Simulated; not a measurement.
**WS2 (Tungstenite): the effect of functional**

WS2 (Tungstenite):

```
W S
1.0
     3.18000    0.00000    0.00000
    -1.59000    2.75396    0.00000
     0.00000    0.00000   12.50000
W S
2 4
Direct
  0.66667 0.33333 0.75000
  0.33333 0.66667 0.25000
  0.66667 0.33333 0.37500
  0.33333 0.66667 0.87500
  0.66667 0.33333 0.12500
  0.33333 0.66667 0.62500
```

Alike in all runs:

* Program: an electronic-structure code
* Task: band structure
* Potentials or basis: all-electron LAPW, scalar-relativistic
* Basis error allowed: 0.002 eV/atom
* k mesh: 10 × 10 × 3
* Occupations: fermi-dirac, width 0.05 eV
* Spin: no spin polarisation

```tsv
functional	cutoff	gap on the mesh (eV)	pressure (GPa)	largest force (eV/Å)
PBEsol	259 eV (chosen from the basis error)	1.08	-2.7	0.15
LDA	260 eV (chosen from the basis error)	1.04	-5.6	0.36
r2SCAN	259 eV (chosen from the basis error)	?	?	?
PBE	259 eV (chosen from the basis error)	1.12	2.3	0.13
```

Question: What does the run with functional r2SCAN give?

Answer: gap on the mesh 1.23 eV; pressure 0.3 GPa; largest force 0.11 eV/Å.

Caveats: spin-orbit coupling is left out, which moves the levels of the heavy elements; this functional lacks dispersion, which binds the layers, so the pressure and a relaxed spacing across them are unreliable (some runs).

A k mesh can miss the band edges.

Wall time of the runs with 6 atoms in the input: PBEsol band structure, 29 s; PBE band structure, 31 s; LDA band structure, 31 s; r2SCAN band structure, 33 s. They ran on 4 threads of Arm Neoverse V2. The times give a sense of scale, and aren't a controlled comparison. The hosts were shared, and the program was a development build.
